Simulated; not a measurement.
**Two-dimensional strain map in MgAu**

The calculation used DFT r2SCAN, scalar-relativistic, plane waves, PAW. Settings: plane waves to 500 eV, k-mesh 14×14×14 (Γ-centred), Gaussian smearing 0.15 eV. Spin–orbit coupling is left out, which can shift energies with elements as heavy as these. No spin polarisation. Energies are free energies at this smearing, counted from the undisturbed cell; pressure is positive in compression.

Reference structure (as given, not relaxed at this level; it stands at 1.1 GPa, and it needn't be the usual structure):

```
CELL_PARAMETERS angstrom
3.25900 0.00000 0.00000
0.00000 3.25900 0.00000
0.00000 0.00000 3.25900
ATOMIC_POSITIONS crystal
Mg 0.50000 0.50000 0.50000
Au 0.00000 0.00000 0.00000
```

The cell is strained by p along both x and y and by q along z, fractional coordinates fixed. Points are written (p, q).

Energy above the undisturbed cell in meV/atom (a dash: not computed):

```csv
p \ q,-0.050,-0.025,0.000,0.025,0.050
-0.050,160.4,111.9,75.8,50.2,33.3
-0.025,72.5,41.1,20.8,10.0,6.9
0.000,24.5,7.4,0.0,1.0,9.3
0.025,8.8,–,7.3,–,35.1
0.050,18.8,24.9,37.5,56.0,80.2
```

Pressure in GPa:

| p \ q | -0.050 | -0.025 | 0.000 | 0.025 | 0.050 |
| --- | --- | --- | --- | --- | --- |
| -0.050 | 22.7 | 18.0 | 13.8 | 10.2 | 7.1 |
| -0.025 | 13.7 | 10.0 | 6.7 | 3.8 | 1.3 |
| 0.000 | 6.7 | 3.7 | 1.1 | -1.2 | -3.1 |
| 0.025 | 1.3 | – | -3.2 | – | -6.5 |
| 0.050 | -2.9 | -4.8 | -6.4 | -7.8 | -9.0 |

Time and hardware: 23 of the runs behind this (r2SCAN single point; inputs of 2 atoms) took 8.6 to 57 s of wall time each (median 40 s), on one thread of Arm Neoverse N1 or Arm Neoverse V2. Launch command: `dft run input.yaml --threads 1 --pin off --max-ram 2560MiB --backend cpu --events-out ev --progress --plain --runs-dir out`. The hosts were shared, so the times are rough. The program was a development build.
